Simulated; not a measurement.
Crystal: Co3Mo.

```
CELL_PARAMETERS angstrom
3.56267 0.00000 0.00000
0.00000 3.56267 0.00000
0.00000 0.00000 3.56267
ATOMIC_POSITIONS crystal
Mo 0.00000 0.00000 0.00000
Co 0.00000 0.50000 0.50000
Co 0.50000 0.00000 0.50000
Co 0.50000 0.50000 0.00000
```

The cell comes from a database or a generator and needn't be the stable form of this composition.

Program: an electronic-structure code. Alike in all runs: task single point; level PBEsol; potentials or basis built-in PAW; spin collinear, ferromagnetic start; cell as given; k mesh 6 × 6 × 6; cutoff (eV) 420; smearing fermi-dirac 0.05 eV.

Task: Order these runs on this cell by their pressure, lowest first.
A. fixed moment (μB) 5.2
B. fixed moment (μB) 3.5
C. fixed moment (μB) 1.8
D. fixed moment (μB) 14.0
E. fixed moment (μB) 7.0

Result: C (-2.4 GPa), B (3.5 GPa), A (11.5 GPa), E (22.8 GPa), D (97.2 GPa).

Caveats: the total moment is fixed, so each spin has its own Fermi level; the PAW data sets come from PBE, with cores solved anew for the run's functional, which leaves a small shift of forces and pressure; the thresholds are loose for stress; the pressure on the cell as given is tens of GPa (some runs).

Run times: 5 timed runs behind this (PBEsol single point; inputs of 4 atoms) took 2.9 to 3.8 s of wall time each (median 3 s), on 2 threads of Arm Neoverse V1. Launch command: `dft run input.yaml --threads 2 --pin off --max-ram 5632MiB --backend cpu --events-out ev --progress --plain --runs-dir out`. The hosts were shared with other jobs. The program was a development build.
